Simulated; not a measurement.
Input of a run:

input.yaml

```yaml
crystal:
  lattice:
    - [2.97732247, 0.0, 0.0]
    - [0.0, 2.97732247, 0.0]
    - [0.0, 0.0, 2.97732247]
  atoms:
    - { symbol: Rh, position: [0.5, 0.5, 0.5] }
    - { symbol: Al, position: [0.0, 0.0, 0.0] }
kpoints:
  mp_grid: { grid: [9, 9, 9] }
  band_path:
    path:
      - [0.0, 0.0, 0.0]
      - [0.0, 0.5, 0.0]
      - [0.5, 0.5, 0.0]
      - [0.0, 0.0, 0.0]
      - [0.5, 0.5, 0.5]
      - [0.0, 0.5, 0.0]
    npoints: 8
scf:
  occupations: { method: fermi_dirac, width: 0.05 }
hamiltonian:
  xc: r2scan
  pseudopotentials: { kind: all_electron, lapw: { basis_error: 0.001 } }
output:
  forces: true
  stress: true
  eigenvalues: true
```

Potentials or basis: all-electron LAPW, scalar-relativistic.

Command:

```bash
$ dft run input.yaml --threads 1 --pin off --max-ram 3072MiB --backend cpu --events-out ev --progress --plain --runs-dir out
```

**Question.** What does it give for the pressure?

**Answer.** 0.2 GPa.

**Question.** What does it give for the band gap along the path?

**Answer.** None (metal or under the smearing width).

Levels at the corners of the path, in eV from the Fermi level:
| point | band 15 | band 16 | band 17 | band 18 | band 19 | band 20 | band 21 | band 22 | band 23 |
| --- | --- | --- | --- | --- | --- | --- | --- | --- | --- |
| Γ | -5.13 | -5.13 | -1.80 | -1.80 | -1.80 | 5.49 | 5.49 | 5.49 | 10.05 |
| X | -6.89 | -4.38 | -3.37 | -3.37 | -1.59 | 0.40 | 6.97 | 10.58 | 10.58 |
| M | -4.62 | -3.00 | -3.00 | -2.68 | -2.68 | -0.47 | 3.78 | 4.83 | 10.70 |
| Γ | -5.13 | -5.13 | -1.80 | -1.80 | -1.80 | 5.49 | 5.49 | 5.49 | 10.05 |
| R | -6.21 | -6.21 | -0.39 | -0.39 | 2.40 | 3.05 | 3.05 | 3.05 | 7.08 |
| X | -6.89 | -4.38 | -3.37 | -3.37 | -1.59 | 0.40 | 6.97 | 10.58 | 10.58 |

Cost: the r2SCAN band structure behind this (2 atoms in its input) took 11 s on one thread of Arm Neoverse V2, with a peak memory of 0.34 GiB. The host was shared with other jobs. The program was a development build.
